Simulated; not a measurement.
Runs of the program on TiMo. It takes space group Cmmm (No. 65, orthorhombic). The conventional cell has a = 3.187 Å, b = 4.721 Å, c = 4.251 Å, α = 90.00°, β = 90.00°, γ = 90.00°. Mo (site symmetry mmm) is surrounded by 4 Ti at 2.66 Å and 4 Mo at 2.85 Å. Ti (site symmetry mmm) is surrounded by 4 Mo at 2.66 Å and 4 Ti at 2.85 Å. The cell comes from a database or a generator and needn't be the stable form of this composition.

```tsv
task	level	cutoff (eV)	pressure (GPa)	V0 of scaled cells (Å³/atom)	B0 (GPa)
equation of state	PBEsol	-	-	(a)	188
equation of state	r2SCAN	-	-	15.82	183
band structure	PBEsol	262	(b)	-	-
band structure	LDA	262	-11.4	-	-
band structure	PBE	263	-0.3	-	-
```

Alike in all rows: potentials or basis all-electron LAPW, scalar-relativistic; no spin polarisation; cell as given; k mesh 10 × 10 × 6; smearing fermi-dirac 0.05 eV; basis error allowed 0.001 eV/atom.

Q: Fill in the values left out.

A: (a) 15.40; (b) -6.6.

Caveats: the cell was scaled at fixed shape and fractional positions, which overstates the stiffness of a crystal with free parameters, most of all of layers and chains (some runs).

Wall-clock times with 2 atoms in the input: LDA band structure, 22 s; PBEsol band structure, 23 s; PBE band structure, 23 s; PBEsol equation of state, 2.2 min; r2SCAN equation of state, 2.5 min. They ran on one thread of Intel Xeon Platinum 8488C (Sapphire Rapids). This isn't a like-for-like benchmark. The hosts were shared with other jobs. The program was a development build.
